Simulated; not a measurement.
# WP2 (P2W-type): zero-pressure volume and bulk modulus with revPBE + D4

One table from this session's results is given with a row withheld; the runs are named, their logs left out.

Program: an electronic-structure code. Level of theory: DFT revPBE + D4, scalar-relativistic, plane waves, PAW. These are calculated values, not measurements.

1 further run of the same task is left out (it didn't finish). Runs told in other sessions of the task aren't counted.

### Starting point

It takes space group Cmc2_1 (No. 36, orthorhombic). The conventional cell has a = 3.168 Å, b = 11.160 Å, c = 4.969 Å, α = 90.00°, β = 90.00°, γ = 90.00°. P (site symmetry m) has 1 P at 2.16 Å and 4 W at 2.48 to 2.49 Å in its first shell of neighbours. P (site symmetry m) has 1 P at 2.16 Å and 3 W at 2.49 Å in its first shell of neighbours. Around W (site symmetry m) lie 7 P at 2.48 to 2.49 Å.

Coordinates:

```
P W
1.0
     1.58383   -5.57982    0.00000
     1.58383    5.57982    0.00000
     0.00000    0.00000    4.96899
P W
4 2
Direct
  0.57020 0.42980 0.38311
  0.42980 0.57020 0.88311
  0.70258 0.29742 0.70030
  0.29742 0.70258 0.20030
  0.90688 0.09312 0.49959
  0.09312 0.90688 0.99959
```

At PBE, an earlier run found 3.52 GPa for this cell of 14.638 Å³/atom (8×8×6 mesh), no gap. The cell is compressed at this level.

Set-up of the first run:

input.yaml reads:

```yaml
crystal:
  lattice:
    - [1.583827705, -5.5798176391, 0.0]
    - [1.583827705, 5.5798176391, 0.0]
    - [0.0, 0.0, 4.9689901256]
  atoms:
    - { symbol: P, position: [0.5701967709, 0.4298032291, 0.3831095883] }
    - { symbol: P, position: [0.4298032291, 0.5701967709, 0.8831095883] }
    - { symbol: P, position: [0.7025802561, 0.2974197439, 0.7002963022] }
    - { symbol: P, position: [0.2974197439, 0.7025802561, 0.2002963022] }
    - { symbol: W, position: [0.9068795447, 0.0931204553, 0.4995941095] }
    - { symbol: W, position: [0.0931204553, 0.9068795447, -0.0004058905] }
basis:
  ecutwfc: 420
  ecutrho_ratio: 4
kpoints:
  mp_grid: { grid: [8, 8, 6] }
hamiltonian:
  xc: revpbe
  dispersion: d4
scf:
  occupations: { method: gaussian, width: 0.05 }
output:
  forces: true
  stress: true
  eigenvalues: true
relax:
  f_tol: 0.02
  max_steps: 40
  cell: { stress_tol: 0.2, fix: [volume] }
```

Run with:

```bash
$ dft run input.yaml --threads 4 --pin off --max-ram 8192MiB --backend cpu --events-out ev --progress --plain --runs-dir out
```

Among the steps run: At the given cell; Stepping to 14.119 Å³/atom; Stepping to 14.245 Å³/atom; Volume × 0.98 of the new zero; Volume × 1.02 of the new zero; Volume × 0.96 of the new zero; Volume × 1.04 of the new zero.

One of the session's tables, all rows but one given; the rest of the session is left out.

It belongs to the step «Energy and pressure against volume». 

| volume (Å³/atom) | energy (meV/atom) | pressure (GPa) |
| --- | --- | --- |
| 13.675 | 15.74 | 9.11 |
| 13.960 | 3.86 | 4.36 |
| 14.245 | 0.00 | 0.02 |
| 14.530 | ? | ? |
| 14.815 | 13.71 | -7.50 |

**Question.** Estimate the row for volume (Å³/atom) = 14.530.

Worked estimate for «energy (meV/atom)». A straight line through the neighbours (14.245, 0.00) and (14.815, 13.71) gives 0.00 + (13.71 − 0.00) × (14.530 − 14.245) / (14.815 − 14.245) = 6.86; a parabola fitted to 3 rows on both sides gives 3.28.

**Answer.** energy (meV/atom): 3.51; pressure (GPa): -3.93. In «energy (meV/atom)» the line misses by +3.35 and the parabola by -0.23.

Timing: 8 of the runs behind this (inputs of 6 atoms) took 22 to 30 s of wall time each (median 23 s), on 4 threads of Arm Neoverse V2. For example: PBE fixed-volume relaxation, 22 s. The hosts were shared, so the times are rough. The program was a development build.
